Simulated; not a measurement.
## Si films: biaxial stress and wafer bow

Plane-wave DFT, PBE, scalar-relativistic PAW potentials, cutoff 420 eV, no spin-orbit coupling; no spin polarisation. Si in space group P6_3/mmc, which needn't be the usual phase of this composition, strained equally along a and b of the conventional cell, with c and the atoms relaxed within the symmetry (a film with c along the normal). Stress is the in-plane mean, tension positive.

| strain (%) | stress (GPa) | E − E(0) (meV/atom) |
| --- | --- | --- |
| -4.5 | -11.25 | 60.8 |
| -3.0 | ? | 26.4 |
| -1.5 | -3.44 | 6.5 |
| +0.0 | -0.01 | 0.0 |
| +1.5 | 3.11 | 6.1 |
| +3.0 | 5.88 | 23.7 |
| +4.5 | 8.31 | 51.7 |

Q: Fit the stress, get the biaxial modulus and predict the missing row.

A: A parabola through the given rows is σ = 0.00 + 2.175 ε -0.0723 ε² GPa (ε in %), so M = dσ/dε = 217 GPa at zero. It predicts -7.18 GPa at -3.0 %; the run gave -7.18 GPa. The miss is 0.00 GPa, so the fit holds. The negative square term means that the film is stiffer in compression than in tension. The energies check it: E/V = Mε² at small strain, and a cubic fit with V = 20.44 Å³/atom gives M = 218 GPa, in agreement.

Q: How much does a 20 nm film at -0.3 % strain bow a 300 mm Si(001) wafer 775 μm thick?

A: The fit, without its small constant, gives σ = -0.66 GPa. Stoney's formula, κ = 6σt_f/(M_s t_s²) with M_s = 180.5 GPa for Si(001) (literature), gives |κ| = 0.73×10⁻³ m⁻¹ and a bow κr²/2 = 8.2 μm at r = 150 mm, with the film side convex (compression pushes the centre up). This assumes a single-crystal or fully textured, unrelaxed film at 0 K.

Cost: about 2.3 core-minutes for the runs cited, on Intel Xeon Platinum 8259CL (Skylake/Cascade Lake) (shared hosts).